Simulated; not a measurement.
The system is MnAu2.

```
CELL_PARAMETERS angstrom
-1.68150 1.68150 4.29600
1.68150 -1.68150 4.29600
1.68150 1.68150 -4.29600
ATOMIC_POSITIONS crystal
Au 0.65000 0.65000 0.00000
Au 0.35000 0.35000 0.00000
Mn 0.00000 0.00000 0.00000
```

- Program: an electronic-structure code
- Task: relaxation of cell and atoms
- Functional: PBE
- Potentials or basis: built-in PAW
- Cutoff: 420 eV (not typed: the program's choice for these potentials)
- k mesh: 8 × 8 × 8
- Occupations: fermi-dirac, width 0.05 eV
- Spin: collinear spin, ferromagnetic start
- Starting moments: [0.0, 0.0, 4.0] μB

At the start: volume 16.20 Å³/atom.

Question: How do energy, volume and symmetry change on relaxing?

Answer: It ends after 6 steps and the volume is 16.91 Å³/atom (+4.4 %); space group I4/mmm (No. 139, to 0.05 Å); moment 4.03 μB per cell.

The path:
```
step  energy change (eV)  largest force (eV/Å)  volume (Å³)
   1              0.0000                2.1241        48.59
   2             -0.1941                0.6138        51.01
   3             -0.2224                0.2066        50.88
   4             -0.2260                0.0067        50.68
   5             -0.2260                0.0011        50.73
   6             -0.2269                0.0011        50.73
```

Final structure:
```
Au Mn
1.0
    -1.70378    1.70378    4.36851
     1.70378   -1.70378    4.36851
     1.70378    1.70378   -4.36851
Au Mn
2 1
Direct
  0.66073 0.66073 0.00000
  0.33927 0.33927 0.00000
  0.00000 0.00000 0.00000
```

Caveat: the plane-wave basis is chosen anew once the cell has moved, so the energies of steps on either side of that aren't comparable.

The PBE cell relaxation behind this (3 atoms in its input) took 51 s of wall time on 2 threads of Arm Neoverse V1, with a peak memory of 0.49 GiB. The command was `dft run input.yaml --threads 2 --pin off --max-ram 5632MiB --backend cpu --events-out ev --progress --plain --runs-dir out`. The host was shared, and the program was a development build.
